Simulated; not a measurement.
Runs of the program on KRuN. Symmetry: Cm, No. 8, monoclinic system. The conventional cell has a = 5.682 Å, b = 3.291 Å, c = 5.914 Å, α = 90.00°, β = 108.65°, γ = 90.00°. Ru (site symmetry m) is surrounded by 3 N at 1.95 Å. Around K (site symmetry m) lie 4 N at 2.97 to 3.31 Å and 6 K at 3.28 to 3.29 Å and 3 Ru at 3.32 Å. N (site symmetry m) is surrounded by 3 Ru at 1.95 Å. The cell comes from a database or a generator and needn't be the stable form of this composition.

```tsv
task	level	spin	k mesh	share of exact exchange	points for each segment of the path	mesh quality	gap on the mesh (eV)	pressure (GPa)	largest force (eV/Å)
single point	PBE0 form with a typed share of exact exchange	off	5 × 5 × 3	0.5	-	coarse	2.84	-9.2	0.63
band structure	PBEsol	off	9 × 9 × 5	-	14	not flagged	0.59	-5.4	0.41
single point	PBE0 form with a typed share of exact exchange	off	5 × 5 × 3	0.15	-	coarse	(a)	-3.8	0.27
band structure	PBEsol	SOC, no magnetisation	9 × 9 × 5	-	14	not flagged	0.52	-5.3	0.39
single point	PBE0 form with a typed share of exact exchange	off	5 × 5 × 3	0.35	-	coarse	2.22	(b)	0.50
single point	PBE0	off	5 × 5 × 3	0.25	-	coarse	1.80	-5.5	0.40
single point	PBE0 form with a typed share of exact exchange	off	5 × 5 × 3	0	-	coarse	0.75	-1.1	(c)
single point	PBE0 form with a typed share of exact exchange	off	5 × 5 × 3	0.1	-	coarse	1.17	-2.9	0.21
```

Alike in all rows: potentials or basis built-in PAW; cell as given; cutoff (eV) 420; smearing fermi-dirac 0.05 eV.

Problem. Estimate the missing entries.

Solution. (a) 1.38; (b) -7.1; (c) 0.07.

Caveats: some runs use coarse meshes; the PAW data sets come from PBE, with cores solved anew for the run's functional, which leaves a small shift of forces and pressure (some runs); odd divisions of the mesh miss points on the zone boundary, where band edges often lie, so the gap on the mesh can be too wide (some runs); the thresholds are loose for stress (some runs); the PAW data sets were made with another functional, which shifts forces and pressure a little (some runs).

A k mesh can miss the band edges, and rows without SOC leave out spin-orbit coupling on Ru.

Time and hardware: 8 timed runs behind this (inputs of 3 atoms) needed 1.7 to 64 s of wall time each (median 31 s), on 2 threads of Arm Neoverse V1. Among them: PBEsol band structure, 13 s; PBE0 single point, 32 s; PBEsol band structure with spin-orbit coupling, 64 s. Launch command: `dft run input.yaml --threads 2 --pin off --max-ram 5632MiB --backend cpu --events-out ev --progress --plain --runs-dir out`. The times give a sense of scale, and aren't a controlled comparison. The hosts were shared, so the times are rough. The program was a development build.
